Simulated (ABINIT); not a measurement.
# SnPt (P6_3/mmc) in ABINIT: reference runs

Aim: a first look at SnPt with PBE, on the cell as given and on a disturbed one.

Program: ABINIT 10.8.3 (patched build). These are calculated values, not measurements. Logs are shortened: lines on timing, memory, paths and dates and some standing lists are left out, and cuts for length are marked. The log counts tension as positive stress, the text compression.

## Step 1: The crystal as given

The structure is hexagonal, space group P6_3/mmc (No. 194). Conventional cell: a = 4.101 Å, b = 4.101 Å, c = 5.441 Å, α = 90.00°, β = 90.00°, γ = 120.00°. Pt (site symmetry -3m) has 2 Pt at 2.72 Å and 6 Sn at 2.73 Å as nearest neighbours. Sn (site symmetry -6m2) is surrounded by 6 Pt at 2.73 Å.

## Step 2: Single point, PBE

run.abi reads:

```
pp_dirpath "./"
pseudos "Pt.GGA_PBE-JTH.xml, Sn.GGA_PBE-JTH.xml"

structure "poscar:POSCAR"
natom 4

ecut 22.0
pawecutdg 44.0
pawxcdev 0

kptopt 1
ngkpt 8 8 5
nshiftk 1
shiftk 0.0 0.0 0.0

ixc 11

nband 29
occopt 3
tsmear 0.05 eV

nstep 100
tolvrs 1.0e-9

iomode 3
prtwf 0
prteig 0
prtebands 0
enunit 2
prtden 1
prtvha 1
prtvclmb 1
prtpot 1
```

POSCAR reads:

```
SnPt
1.0
    4.1014000000      0.0000000000      0.0000000000
   -2.0507000000      3.5519165911      0.0000000000
    0.0000000000      0.0000000000      5.4405000000
Pt Sn
2 2
Direct
    0.0000000000      0.0000000000      0.5000000000  Pt
    0.0000000000      0.0000000000      0.0000000000  Pt
    0.6666666667      0.3333333333      0.7500000000  Sn
    0.3333333333      0.6666666667      0.2500000000  Sn
```

Potentials or basis: JTH PAW PBE v2.0.

Launch:

```
> abinit run.abi > log 2>&1
```

run.abo:

```text
.Version 10.8.3 of ABINIT
 Symmetries : space group P6_3/m m c (#194); Bravais hP (primitive hexag.)
================================================================================
 Values of the parameters that define the memory need of the present run
     intxc =       0    ionmov =       0      iscf =      17    lmnmax =      18
     lnmax =       6     mgfft =      45  mpssoang =       3    mqgrid =    3070
     natom =       4  nloc_mem =       2    nspden =       1   nspinor =       1
    nsppol =       1      nsym =      24    n1xccc =       1    ntypat =       2
    occopt =       3   xclevel =       2
       mpw =        2644          nfft =       58320          nkpt =          30
 PAW method is used; the additional fine FFT grid is defined by:
   mgfftf=        64    nfftf =    147456
================================================================================
================================================================================

--------------------------------------------------------------------------------
------------- Echo of variables that govern the present computation ------------
--------------------------------------------------------------------------------
 -outvars: echo values of preprocessed input variables --------
            acell      1.0000000000E+00  1.0000000000E+00  1.0000000000E+00 Bohr
              amu      1.95080000E+02  1.18710000E+02
             ecut      2.20000000E+01 Hartree
           enunit           2
              ixc          11
         kptrlatt        8    0    0      0    8    0      0    0    5
          kptrlen      5.14052749E+01
            natom           4
            nband          29
            ngfft          36      36      45
          ngfftdg          48      48      64
             nkpt          30
            nstep         100
             nsym          24
           ntypat           2
           occopt           3
        pawecutdg      4.40000000E+01 Hartree
         pawxcdev           0
        prtebands           0
           prteig           0
           prtpot           1
         prtvclmb           1
           prtvha           1
            prtwf           0
            rprim      7.7505227328E+00  0.0000000000E+00  0.0000000000E+00
                      -3.8752613664E+00  6.7121495792E+00  0.0000000000E+00
                       0.0000000000E+00  0.0000000000E+00  1.0281054988E+01
          spgroup         194
           tolvrs      1.00000000E-09
           tsmear      1.83746611E-03 Hartree
            typat      1  1  2  2
           useylm           1
           xangst      0.0000000000E+00  0.0000000000E+00  2.7202500000E+00
                       0.0000000000E+00  0.0000000000E+00  0.0000000000E+00
                       2.0507000000E+00  1.1839721970E+00  4.0803750000E+00
                       9.5433688263E-17  2.3679443941E+00  1.3601250000E+00
            xcart      0.0000000000E+00  0.0000000000E+00  5.1405274940E+00
                       0.0000000000E+00  0.0000000000E+00  0.0000000000E+00
                       3.8752613664E+00  2.2373831931E+00  7.7107912410E+00
                       1.8034353400E-16  4.4747663862E+00  2.5702637470E+00
             xred      0.0000000000E+00  0.0000000000E+00  5.0000000000E-01
                       0.0000000000E+00  0.0000000000E+00  0.0000000000E+00
                       6.6666666667E-01  3.3333333333E-01  7.5000000000E-01
                       3.3333333333E-01  6.6666666667E-01  2.5000000000E-01
            znucl       78.00000   50.00000

================================================================================

 chkinp: Checking input parameters for consistency.

================================================================================
== DATASET  1 ==================================================================

--- !DatasetInfo
iteration_state: {dtset: 1, }
dimensions: {natom: 4, nkpt: 30, mband: 29, nsppol: 1, nspinor: 1, nspden: 1, mpw: 2644, }
cutoff_energies: {ecut:  22.0, pawecutdg:  44.0, }
electrons: {nelect:   4.80000000E+01, charge:   0.00000000E+00, occopt:   3.00000000E+00, tsmear:   1.83746611E-03, }
meta: {optdriver: 0, ionmov: 0, optcell: 0, iscf: 17, paral_kgb: 0, }
...

 Exchange-correlation functional for the present dataset will be:
  GGA: Perdew-Burke-Ernzerhof functional - ixc=11
  J.P.Perdew, K.Burke, M.Ernzerhof, PRL 77, 3865 (1996)

 Real(R)+Recip(G) space primitive vectors, cartesian coordinates (Bohr,Bohr^-1):
 R(1)=  7.7505227  0.0000000  0.0000000  G(1)=  0.1290236  0.0744918  0.0000000
[... 106 lines left out ...]
 Atom  Sphere_radius  Integrated_density
    1        2.51622          8.72275644
    2        2.51622          8.72275644
    3        2.51086         11.99829423
    4        2.51086         11.99829423

================================================================================

 ----iterations are completed or convergence reached----

 Mean square residual over all n,k,spin=   86.213E-08; max=  23.869E-05
 reduced coordinates (array xred) for    4 atoms
       0.000000000000      0.000000000000      0.500000000000
       0.000000000000      0.000000000000      0.000000000000
       0.666666666667      0.333333333333      0.750000000000
       0.333333333333      0.666666666667      0.250000000000
 rms dE/dt=  2.1985E-28; max dE/dt=  5.3853E-28; dE/dt below (all hartree)
    1       0.000000000000      0.000000000000      0.000000000000
    2       0.000000000000      0.000000000000      0.000000000000
    3       0.000000000000      0.000000000000      0.000000000000
    4       0.000000000000      0.000000000000      0.000000000000

 cartesian coordinates (angstrom) at end:
    1      0.00000000000000     0.00000000000000     2.72025000000000
    2      0.00000000000000     0.00000000000000     0.00000000000000
    3      2.05070000000000     1.18397219703333     4.08037500000000
    4      0.00000000000000     2.36794439406667     1.36012500000000

 cartesian forces (hartree/bohr) at end:
    1      0.00000000000000     0.00000000000000    -0.00000000000000
    2      0.00000000000000     0.00000000000000    -0.00000000000000
    3     -0.00000000000000    -0.00000000000000    -0.00000000000000
    4     -0.00000000000000    -0.00000000000000    -0.00000000000000
 frms,max,avg= 2.3160977E-29 3.4741466E-29   0.000E+00  0.000E+00  0.000E+00 h/b

 cartesian forces (eV/Angstrom) at end:
    1      0.00000000000000     0.00000000000000    -0.00000000000000
    2      0.00000000000000     0.00000000000000    -0.00000000000000
    3     -0.00000000000000    -0.00000000000000    -0.00000000000000
    4     -0.00000000000000    -0.00000000000000    -0.00000000000000
 frms,max,avg= 1.1909853E-27 1.7864780E-27   0.000E+00  0.000E+00  0.000E+00 e/A
 length scales=  1.000000000000  1.000000000000  1.000000000000 bohr
              =  0.529177210544  0.529177210544  0.529177210544 angstroms
 Fermi (or HOMO) energy (hartree) =   0.30155   Average Vxc (hartree)=  -0.41350
 Eigenvalues (hartree) for nkpt=  30  k points:
 kpt#   1, nband= 29, wtk=  0.00313, kpt=  0.0000  0.0000  0.0000 (reduced coord)
  -0.49402   -0.49402   -0.49204   -0.49204   -0.49200   -0.49139   -0.49139   -0.49134
  -0.49043   -0.49043   -0.12047    0.06308    0.07131    0.08900    0.10159    0.10159
   0.14511    0.14511    0.18009    0.18009    0.22745    0.22745    0.34486    0.36721
   0.36721    0.44245    0.47966    0.49640    0.51408
      occupation numbers for kpt#   1
   2.00000    2.00000    2.00000    2.00000    2.00000    2.00000    2.00000    2.00000
   2.00000    2.00000    2.00000    2.00000    2.00000    2.00000    2.00000    2.00000
   2.00000    2.00000    2.00000    2.00000    2.00000    2.00000    0.00000    0.00000
   0.00000    0.00000    0.00000    0.00000    0.00000
 prteigrs : prtvol=0 or 1, do not print more k-points.

 Fermi (or HOMO) energy (eV) =   8.20551   Average Vxc (eV)= -11.25192
 Eigenvalues (   eV  ) for nkpt=  30  k points:
 kpt#   1, nband= 29, wtk=  0.00313, kpt=  0.0000  0.0000  0.0000 (reduced coord)
 -13.44289  -13.44289  -13.38906  -13.38906  -13.38810  -13.37139  -13.37139  -13.37012
 -13.34536  -13.34536   -3.27828    1.71656    1.94034    2.42171    2.76440    2.76440
   3.94856    3.94856    4.90046    4.90046    6.18921    6.18921    9.38405    9.99237
   9.99237   12.03978   13.05214   13.50763   13.98887
 prteigrs : prtvol=0 or 1, do not print more k-points.

--- !EnergyTerms
iteration_state     : {dtset: 1, }
comment             : Components of total free energy in Hartree
kinetic             :  3.90397005257446E+01
hartree             :  5.26958360182730E+01
xc                  : -1.94560019785826E+01
Ewald energy        : -1.61531937987323E+02
psp_core            :  1.03411528935431E+01
local_psp           : -1.51700934847911E+02
PAW spherical_terms :  3.70585034388693E+01
internal            : -1.93553681937386E+02
'-kT*entropy'       : -2.79728770403493E-04
total_energy        : -1.93553961666157E+02
total_energy_eV     : -5.26687161033758E+03
...

--- !EnergyTermsDC
iteration_state     : {dtset: 1, }
comment             : '"Double-counting" decomposition of free energy'
band_energy         : -5.89163815022917E+00
Ewald energy        : -1.61531937987323E+02
psp_core            :  1.03411528935431E+01
xc_dc               : -5.63884565506607E+01
PAW spherical_terms :  1.99172195625761E+01
internal            : -1.93553660232093E+02
'-kT*entropy'       : -2.79728770403493E-04
total_energy_dc     : -1.93553939960864E+02
total_energy_dc_eV  : -5.26687101970648E+03
...

--- !EnergyTermsWithPAWCore
iteration_state     : {dtset: 1, }
comment             : 'Components of total free energy, including PAW core contributions'
Total energy        : -4.91822389762299E+04
Total energy DC     : -4.91822389545246E+04
Total energy (eV)   : -1.33831690122433E+06
Total energy DC (eV): -1.33831690063370E+06
...

 Cartesian components of stress tensor (hartree/bohr^3)
  sigma(1 1)= -2.51089919E-04  sigma(3 2)=  0.00000000E+00
  sigma(2 2)= -2.51089919E-04  sigma(3 1)=  0.00000000E+00
  sigma(3 3)= -2.60817227E-04  sigma(2 1)=  0.00000000E+00

-Cartesian components of stress tensor (GPa)         [Pressure=  7.4827E+00 GPa]
- sigma(1 1)= -7.38732047E+00  sigma(3 2)=  0.00000000E+00
- sigma(2 2)= -7.38732048E+00  sigma(3 1)=  0.00000000E+00
- sigma(3 3)= -7.67350774E+00  sigma(2 1)=  0.00000000E+00

== END DATASET(S) ==============================================================
================================================================================

 -outvars: echo values of variables after computation  --------
            acell      1.0000000000E+00  1.0000000000E+00  1.0000000000E+00 Bohr
           etotal     -1.9355393996E+02
            fcart      3.4741466040E-29  2.0057994770E-29 -0.0000000000E+00
                       3.4741466040E-29  2.0057994770E-29 -0.0000000000E+00
                      -3.4741466040E-29 -2.0057994770E-29 -0.0000000000E+00
                      -3.4741466040E-29 -2.0057994770E-29 -0.0000000000E+00
            rprim      7.7505227328E+00  0.0000000000E+00  0.0000000000E+00
                      -3.8752613664E+00  6.7121495792E+00  0.0000000000E+00
                       0.0000000000E+00  0.0000000000E+00  1.0281054988E+01
           strten     -2.5108991929E-04 -2.5108991948E-04 -2.6081722679E-04
                       0.0000000000E+00  0.0000000000E+00  0.0000000000E+00
           xangst      0.0000000000E+00  0.0000000000E+00  2.7202500000E+00
                       0.0000000000E+00  0.0000000000E+00  0.0000000000E+00
                       2.0507000000E+00  1.1839721970E+00  4.0803750000E+00
                       9.5433688263E-17  2.3679443941E+00  1.3601250000E+00
             xred      0.0000000000E+00  0.0000000000E+00  5.0000000000E-01
                       0.0000000000E+00  0.0000000000E+00  0.0000000000E+00
                       6.6666666667E-01  3.3333333333E-01  7.5000000000E-01
                       3.3333333333E-01  6.6666666667E-01  2.5000000000E-01
 Calculation completed.
```

It took 2.3 min on 1 thread of Arm Neoverse V2, shared host; peak memory 0.21 GiB.

Results:

```
Free energy                                           : -5266.8710 eV
Pressure                                              : 7.5 GPa
Band gap on the k mesh                                : none (metal or under the smearing width)
Valence electrons inside the program's atomic spheres : Pt 8.72; Sn 12.00
```

Spin-orbit coupling is left out, which matters for the levels of Pt.

(Continued in part 2 of 2.)
